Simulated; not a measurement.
# LiIn: pressure against volume

LiIn, Fd-3m, a = 6.828 Å. The structure is a COD entry; whether it is the stable form wasn't checked. The program: r2SCAN, PAW, 500 eV, Γ-centred 12×12×12 mesh on 4 atoms, Gaussian smearing 0.10 eV; no spin polarisation. Symmetry fixes shape and atoms, so the cell is only scaled; pressure is positive in compression.

```
V (Å³/atom) P (GPa)
     17.507        ?
     18.104     4.60
     18.701     2.79
     19.298     1.27
     19.895    -0.01
     20.491    -1.08
     21.088    -1.98
     21.884    -2.97
```

Task: Take V0 = 19.895 Å³/atom, count pressures from its P0 = -0.01 GPa, fit the third-order Birch–Murnaghan form to the other rows, and predict the missing pressure.

Result: With the Eulerian strain f = ½[(V0/V)^(2/3) − 1] and y = (P − P0)/[3f(1 + 2f)^(5/2)], the form is the line y = B0 + 1.5 B0 (B0′ − 4) f. Rows (f, y): 0.03246, 40.5; 0.02106, 40.0; 0.01026, 39.5; -0.00974, 38.5; -0.01904, 38.0; -0.03077, 37.6. Means f = 0.0007050, y = 39.017; Σ(Δf)² = 0.003004, ΣΔfΔy = 0.1418; the slope is their ratio. y = 38.98 + 47.21 f GPa, so B0 = 39.0 GPa and B0′ = 4 + 2 × (47.21)/(3 × 38.98) = 4.81. At V = 17.507, f = 0.04449, y = 41.08 and P = 6.78 GPa. The run gave 6.75 GPa, so the fit is 0.03 GPa too high, a small miss on the scale of the series.

Wall times with 4 atoms in the input, where recorded: r2SCAN single point (7 runs), 15 to 23 s each; r2SCAN cell relaxation, 63 s. They ran on one thread of Arm Neoverse V1. Each time covers all that its run computed. The hosts were shared with other jobs. The program was a development build.
